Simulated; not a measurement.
# CuPd (Skaergaardite) (Pm-3m): notebook

Runs on CuPd (Skaergaardite). Level: PBE. Tasks: single point.

Program: an electronic-structure code. These are calculated values, not measurements. Logs are shortened: lines on timing, memory, paths and dates and some standing lists are left out, and cuts for length are marked.

### Step 1. The crystal as given

The structure is cubic, space group Pm-3m (No. 221). Conventional cell: a = 2.988 Å, b = 2.988 Å, c = 2.988 Å, α = 90.00°, β = 90.00°, γ = 90.00°. Pd (site symmetry m-3m) is surrounded by 8 Cu at 2.59 Å. Cu (site symmetry m-3m) has 8 Pd at 2.59 Å as nearest neighbours.

### Step 2. Single point, PBE, 12.54 Å³/atom (volume scaled by 0.94)

input.yaml

```yaml
crystal:
  lattice:
    - [2.9270032928, 0.0, 0.0]
    - [0.0, 2.9270032928, 0.0]
    - [0.0, 0.0, 2.9270032928]
  atoms:
    - { symbol: Pd, position: [0.5, 0.5, 0.5] }
    - { symbol: Cu, position: [0.0, 0.0, 0.0] }
kpoints:
  mp_grid: { grid: [9, 9, 9] }
scf:
  occupations: { method: fermi_dirac, width: 0.05 }
hamiltonian:
  xc: pbe
  pseudopotentials: { kind: all_electron, lapw: { basis_error: 0.0005 } }
output:
  forces: true
  stress: true
  eigenvalues: true
```

Potentials or basis: all-electron LAPW, scalar-relativistic.

Started as:

```
dft run input.yaml --threads 1 --pin off --max-ram 3072MiB --backend cpu --events-out ev --progress --plain --runs-dir out
```

What it wrote:

```text
Warning: RAYON_NUM_THREADS=1 ignored (pool sized by the plan → 1); use --threads N
LAPW: plane waves up to 9.353 Å⁻¹, error target 5.0e-4 eV per atom; small_component_spin mean_spin; Cu in spheres of 1.251 Å, 19 of its electrons in bands, Dirac shells []; Pd in spheres of 1.284 Å, 28 of its electrons in bands, Dirac shells [] (how accurate: hamiltonian.pseudopotentials.lapw.basis_error, Limitations)
Engine: dft, x86_64-unknown-linux-gnu
Pseudopotentials: kind: all_electron
Pseudopotential: Pd, LAPW, valence charge 28, lapw/all_electron/scalar/gaussian/Pd, Koelling and Harmon's equation, gaussian nucleus
Pseudopotential: Cu, LAPW, valence charge 19, lapw/all_electron/scalar/gaussian/Cu, Koelling and Harmon's equation, gaussian nucleus
Functional definition: PBE
  parameter kappa = 0.804
  parameter beta = 0.06672455060314922
  exchange = pbe_x(kappa = kappa, mu = beta*pi^2/3)
  correlation = pbe_c(beta = beta)
Crystal: 2 atoms, lattice volume = 25.077 Å³
Basis set: ecut = 333.307652459585 eV, 341 PW (Γ), exchange–correlation at level 2
Bands: 29, of which v1, the nominal top of the filled ones, is band 24 counted from 1 (23 counted from 0)
Symmetry: 48 space group operations
Space group: Pm-3m (ITA 221), of the structure as read, at distance tolerance 2.9e-5 Å
k-points: 35 of 729
Non-local potential: Pd, projectors of the file, none
Non-local potential: Cu, projectors of the file, none
Initial density: superposition of atomic densities (chi_scale 0.1, normalization cell, long waves kept (reshape's long-wave potential 0.00 eV rms))
Initial wavefunctions: plane waves of lowest kinetic energy (no species holds an atomic orbital)
Functional: x = pbe(κ = 0.804, μ = 0.2195149727645171), c = pbe(β = 0.06672455060314922)
iter 1 solved again at ethr=2.78e-3 eV; its pass at ethr=1.00e-1 eV (dr2=1.31e0 eV) is discarded
SCF iter   1: F=—  HF=-182342.854571 eV  |F-HF|=—  |Δ(HF+E_count)|=         —  Δρ=7.36e-2  dr2=1.31e0  ethr=2.78e-3  ⟨swp⟩=2.1  Hψ=6680  notcnv=0
preconditioner: auto → none  [metal: Δε(μ)=0.009 eV  Ē_g=11.942 eV  σ=0.050 eV  W_gap=0.04  n_scr=6 (ndim 8)  ℏωp=34.0 eV  f_vac=0.000  D(μ)=2.99/eV (n_scr^D=32)  sad-step TF]
iter 2 solved again at ethr=1.49e-5 eV; its pass at ethr=2.78e-3 eV (dr2=6.98e-3 eV) is discarded
SCF iter   2: F=—  HF=-182341.768483 eV  |F-HF|=—  |Δ(HF+E_count)|=    1.09e0  Δρ=9.83e-3  dr2=6.99e-3  ethr=1.49e-5  ⟨swp⟩=2.1  Hψ=5073  notcnv=0
SCF iter   3: F=—  HF=-182341.172118 eV  |F-HF|=—  |Δ(HF+E_count)|=   5.96e-1  Δρ=1.65e-2  dr2=6.41e-2  ethr=1.49e-5  ⟨swp⟩=3.0  Hψ=3447  notcnv=0
SCF iter   4: F=—  HF=-182341.115035 eV  |F-HF|=—  |Δ(HF+E_count)|=         —  Δρ=1.32e-2  dr2=5.92e-2  ethr=1.49e-5  ⟨swp⟩=3.0  Hψ=3338  notcnv=0
the basis was enlarged: its passes take 79.9 KiB over the memory plan, 1 of 1 planned eigensolver slots
SCF iter   5: F=—  HF=-182341.093271 eV  |F-HF|=—  |Δ(HF+E_count)|=   2.18e-2  Δρ=5.28e-3  dr2=9.62e-3  ethr=1.49e-5  ⟨swp⟩=2.0  Hψ=2858  notcnv=0
SCF iter   6: F=—  HF=-182341.089680 eV  |F-HF|=—  |Δ(HF+E_count)|=   3.59e-3  Δρ=1.02e-3  dr2=3.38e-4  ethr=1.49e-5  ⟨swp⟩=2.0  Hψ=2711  notcnv=0
SCF iter   7: F=—  HF=-182341.089612 eV  |F-HF|=—  |Δ(HF+E_count)|=   6.77e-5  Δρ=1.02e-4  dr2=1.77e-6  ethr=7.19e-7  ⟨swp⟩=2.0  Hψ=2880  notcnv=0
SCF iter   8: F=-182341.089613 eV  HF=-182341.089613 eV  |F-HF|=1.10e-8  |Δ(HF+E_count)|=   1.22e-6  Δρ=1.53e-5  dr2=2.73e-8  ethr=3.78e-9  ⟨swp⟩=2.0  Hψ=2881  notcnv=0
SCF 1 converged in 8 iterations: F = -182341.089613 eV  dr2 = 2.73e-8
SCF converged after 8 iterations
Free energy (F): -182341.089613 eV
Harris-Foulkes:  -182341.089613 eV  (|F-HF|=1.10e-8)
Internal energy: -182341.076324 eV  (E = F + TS)
E sigma→0 (E₀):  -182341.082969 eV
Entropy (-TS):   -0.013289 eV (-6.645 meV/atom)
Fermi energy:    20.412163 eV
--- Per-component energies (eV) ---
  E_band       = -3439.473097
  E_kinetic    = 189112.430995
  E_xc         = -5765.254088
  E_electrostatic = -365688.253231  (all electrons and nuclei)
  E_smearing   = -0.013289  (= −TS)
  E_closure    = 0.000000  (closes the sum)
  E_atoms      = -182333.494541  (free atoms, spherical and without spin; not in F)
  Σ components = -182341.089613   (vs F -182341.089613, Δ=0.00e0)
  Basis errors (estimates in eV, not in F): energy 1.4e-4 per atom: plane waves 1.2e-4 (6.2e-5 summed), levels above the bands 4.5e-96, relativity 2.2e-8, radial functions 1.8e-5, core shells 4.6e-7; eigenvalues (radial functions only) 5.4e-7; not estimated: angular momenta, meshes, grids; target (lapw.basis_error) 5.0e-4; muffin-tin radii Cu 1.251 Å, Pd 1.284 Å
--- Forces (eV/Å), atoms counted from 1 ---
  atom   1  Pd    -0.00000000     0.00000000    -0.00000000
  atom   2  Cu    -0.00000000     0.00000000     0.00000000
  max |Σ_I F_I| component: 9.19e-30 eV/Å
--- Stress (GPa, compression-positive) ---
       17.163642       0.000000       0.000000
        0.000000      17.163642       0.000000
        0.000000       0.000000      17.163642
  P = ⅓ Tr σ = 17.1636 GPa (171.636 kbar)
--- Band table (eV; the first three rows and the last of 35) ---
  k-point 0: bands = ["-303.7213", "-303.7213", "-303.7213", "-303.7170", "-303.7170", "-91.4347", "-63.5193", "-48.8128", "-48.8128", "-48.8128", "-29.2106", "-29.2106", "-29.2106", "12.1820", "15.4565", "15.4565", "17.7790", "17.7790", "17.7790", "19.2279", "19.2279", "20.3000", "20.3000", "20.3000", "29.6316", "29.6316", "29.6316", "37.0013", "37.0013"]
  k-point 1: bands = ["-303.7213", "-303.7213", "-303.7213", "-303.7170", "-303.7170", "-91.4346", "-63.5184", "-48.8140", "-48.8127", "-48.8127", "-29.2245", "-29.2096", "-29.2096", "12.4311", "15.5587", "15.5878", "17.7762", "17.7762", "17.8466", "19.1194", "19.2708", "20.0615", "20.0615", "20.2245", "28.2806", "30.1493", "30.1493", "36.7801", "37.4458"]
  k-point 2: bands = ["-303.7213", "-303.7213", "-303.7213", "-303.7170", "-303.7170", "-91.4345", "-63.5161", "-48.8170", "-48.8124", "-48.8124", "-29.2596", "-29.2071", "-29.2071", "13.1429", "15.8528", "15.9189", "17.7849", "17.7849", "18.0406", "18.8080", "19.3893", "19.5044", "19.5044", "20.0103", "25.7875", "31.5338", "31.5338", "36.2423", "37.4869"]
  k-point 34: bands = ["-303.7213", "-303.7213", "-303.7213", "-303.7170", "-303.7170", "-91.4330", "-63.4963", "-48.8215", "-48.8215", "-48.8215", "-29.3023", "-29.3023", "-29.3023", "16.0658", "16.2033", "16.2033", "17.5772", "17.5772", "17.5911", "19.1075", "19.1075", "20.1314", "20.1314", "26.5773", "27.5557", "28.2793", "28.2793", "30.8269", "30.8269"]
```

Wall time 5.9 s (1 thread of Intel Xeon 6975P-C (Granite Rapids), shared host); peak memory 0.39 GiB.

Results:

```yaml
Free_energy: -182341.0896 eV
Pressure: 17.2 GPa
Band_gap_on_the_k_mesh: none (metal or under the smearing width)
```

### Step 3. Single point, PBE, 12.81 Å³/atom (volume scaled by 0.96)

Changes to input.yaml since step 2:

```diff
@@ -2,5 +2,5 @@
   lattice:
-    - [2.9270032928, 0.0, 0.0]
-    - [0.0, 2.9270032928, 0.0]
-    - [0.0, 0.0, 2.9270032928]
+    - [2.9476166712, 0.0, 0.0]
+    - [0.0, 2.9476166712, 0.0]
+    - [0.0, 0.0, 2.9476166712]
   atoms:
```

Potentials or basis: all-electron LAPW, scalar-relativistic.

Started as:

```
dft run input.yaml --threads 1 --pin off --max-ram 3072MiB --backend cpu --events-out ev --progress --plain --runs-dir out
```

Run time: 6.6 s. Hardware: 1 thread of Intel Xeon 6975P-C (Granite Rapids), shared host; peak memory 0.39 GiB.

The run converged. Its results:

* Free energy: -182341.1386 eV
* Pressure: 12.4 GPa
* Band gap on the k mesh: none (metal or under the smearing width)

### Step 4. Single point, PBE, 13.07 Å³/atom (volume scaled by 0.98)

Changes to input.yaml since step 3:

```diff
@@ -2,5 +2,5 @@
   lattice:
-    - [2.9476166712, 0.0, 0.0]
-    - [0.0, 2.9476166712, 0.0]
-    - [0.0, 0.0, 2.9476166712]
+    - [2.9679457045, 0.0, 0.0]
+    - [0.0, 2.9679457045, 0.0]
+    - [0.0, 0.0, 2.9679457045]
   atoms:
```

Started as:

```
dft run input.yaml --threads 1 --pin off --max-ram 3072MiB --backend cpu --events-out ev --progress --plain --runs-dir out
```

Run time: 7 s. Hardware: 1 thread of Intel Xeon 6975P-C (Granite Rapids), shared host; peak memory 0.39 GiB.

It converged, with:

```yaml
Free_energy: -182341.1726 eV
Pressure: 8.1 GPa
Band_gap_on_the_k_mesh: none (metal or under the smearing width)
```

### Step 5. Single point, PBE, 13.34 Å³/atom

Changes to input.yaml since step 4:

```diff
@@ -2,5 +2,5 @@
   lattice:
-    - [2.9679457045, 0.0, 0.0]
-    - [0.0, 2.9679457045, 0.0]
-    - [0.0, 0.0, 2.9679457045]
+    - [2.988, 0.0, 0.0]
+    - [0.0, 2.988, 0.0]
+    - [0.0, 0.0, 2.988]
   atoms:
```

Started as:

```
dft run input.yaml --threads 1 --pin off --max-ram 3072MiB --backend cpu --events-out ev --progress --plain --runs-dir out
```

Wall time 7 s (1 thread of Intel Xeon 6975P-C (Granite Rapids), shared host); peak memory 0.39 GiB.

Results (log left out):

* Free energy: -182341.1933 eV
* Pressure: 4.4 GPa
* Band gap on the k mesh: none (metal or under the smearing width)

### Step 6. Single point, PBE, 13.61 Å³/atom (volume scaled by 1.02)

Changes to input.yaml since step 5:

```diff
@@ -2,5 +2,5 @@
   lattice:
-    - [2.988, 0.0, 0.0]
-    - [0.0, 2.988, 0.0]
-    - [0.0, 0.0, 2.988]
+    - [3.0077886562, 0.0, 0.0]
+    - [0.0, 3.0077886562, 0.0]
+    - [0.0, 0.0, 3.0077886562]
   atoms:
```

Potentials or basis: all-electron LAPW, scalar-relativistic.

Started as:

```
dft run input.yaml --threads 1 --pin off --max-ram 3072MiB --backend cpu --events-out ev --progress --plain --runs-dir out
```

Wall time 7.2 s (1 thread of Intel Xeon 6975P-C (Granite Rapids), shared host); peak memory 0.39 GiB.

It converged, with:

* Free energy: -182341.2022 eV
* Pressure: 1.0 GPa
* Band gap on the k mesh: none (metal or under the smearing width)

### Step 7. Single point, PBE, 13.87 Å³/atom (volume scaled by 1.04)

Changes to input.yaml since step 6:

```diff
@@ -2,5 +2,5 @@
   lattice:
-    - [3.0077886562, 0.0, 0.0]
-    - [0.0, 3.0077886562, 0.0]
-    - [0.0, 0.0, 3.0077886562]
+    - [3.0273202986, 0.0, 0.0]
+    - [0.0, 3.0273202986, 0.0]
+    - [0.0, 0.0, 3.0273202986]
   atoms:
```

Started as:

```
dft run input.yaml --threads 1 --pin off --max-ram 3072MiB --backend cpu --events-out ev --progress --plain --runs-dir out
```

It took 7.3 s on 1 thread of Intel Xeon 6975P-C (Granite Rapids), shared host; peak memory 0.39 GiB.

The run converged. Its results:

```yaml
Free_energy: -182341.2007 eV
Pressure: -1.9 GPa
Band_gap_on_the_k_mesh: none (metal or under the smearing width)
```

### Step 8. Single point, PBE, 14.14 Å³/atom (volume scaled by 1.06)

Changes to input.yaml since step 7:

```diff
@@ -2,5 +2,5 @@
   lattice:
-    - [3.0273202986, 0.0, 0.0]
-    - [0.0, 3.0273202986, 0.0]
-    - [0.0, 0.0, 3.0273202986]
+    - [3.0466031134, 0.0, 0.0]
+    - [0.0, 3.0466031134, 0.0]
+    - [0.0, 0.0, 3.0466031134]
   atoms:
```

Started as:

```
dft run input.yaml --threads 1 --pin off --max-ram 3072MiB --backend cpu --events-out ev --progress --plain --runs-dir out
```

It took 7 s on 1 thread of Intel Xeon 6975P-C (Granite Rapids), shared host; peak memory 0.39 GiB.

Results (log left out):

```
Free energy            : -182341.1900 eV
Pressure               : -4.5 GPa
Band gap on the k mesh : none (metal or under the smearing width)
```
